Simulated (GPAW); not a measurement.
Set up this calculation in GPAW 26.7.0, as an ASE script.

```yaml
Task: equation of state
Functional: SCAN
Potentials_or_basis: GPAW PAW data sets (gpaw-data 1.2.1)
Cutoff: 800 eV
Basis: pw
k_mesh: 10 × 10 × 10
Occupations: fermi-dirac, width 0.05 eV
Spin: no spin polarisation
Maxiter: 150
Eos_scales: "[0.94, 0.96, 0.98, 1.0, 1.02, 1.04, 1.06]"
```

The structure of AlN lies in POSCAR:

```
AlN
1.0
    0.0000000000      2.1839935596      2.1839935596
    2.1839935596      0.0000000000      2.1839935596
    2.1839935596      2.1839935596      0.0000000000
Al N
1 1
Direct
    0.0000000000      0.0000000000      0.0000000000
    0.2500000000      0.2500000000      0.2500000000
```

Measurements of this composition are mostly on another form, of space group No. 186.

The input as run:

run.py

```python
from ase.eos import EquationOfState
from ase.io import Trajectory, read
from ase.units import GPa
from gpaw import GPAW, PW

atoms = read('POSCAR')

traj = Trajectory('eos.traj', 'w')
volumes, energies = [], []
for x in [0.94, 0.96, 0.98, 1.0, 1.02, 1.04, 1.06]:
    a = atoms.copy()
    a.set_cell(atoms.cell * x**(1 / 3), scale_atoms=True)
    calc = GPAW(mode=PW(800),
                xc='MGGA_X_SCAN+MGGA_C_SCAN',
                kpts={'size': (10, 10, 10), 'gamma': True},
                occupations={'name': 'fermi-dirac', 'width': 0.05},
                nbands=11,
                convergence={'density': 1e-05, 'energy': 1e-05},
                maxiter=150,
                txt=f'eos-{x:.2f}.txt')
    a.calc = calc
    energies.append(a.get_potential_energy(force_consistent=True))
    volumes.append(a.get_volume())
    p = -a.get_stress()[:3].mean() / GPa
    calc.write(f'eos-{x:.2f}.gpw')
    traj.write(a)
    print(f'{x:.2f} {volumes[-1]:10.4f} A^3 {energies[-1]:14.6f} eV {p:9.3f} GPa', flush=True)

v0, e0, B = EquationOfState(volumes, energies, eos='birchmurnaghan').fit()
print(f'V0 = {v0:.4f} A^3, E0 = {e0:.6f} eV, B0 = {B / GPa:.2f} GPa')
```

Potentials or basis: GPAW PAW data sets (gpaw-data 1.2.1), pw.

Launch:

```console
$ OMP_NUM_THREADS=1 python run.py
```

Results of the run:

```yaml
Equilibrium_volume: "10.45 Å³/atom (rough: see the caveat)"
Bulk_modulus: 218 GPa (rough)
```

Caveat: the PAW data sets were made with another functional, which shifts forces and pressure a little.

It took 2.3 min on 1 thread of Intel(R) Xeon(R) 6975P-C (Granite Rapids), on a shared host, peak memory 0.44 GiB.
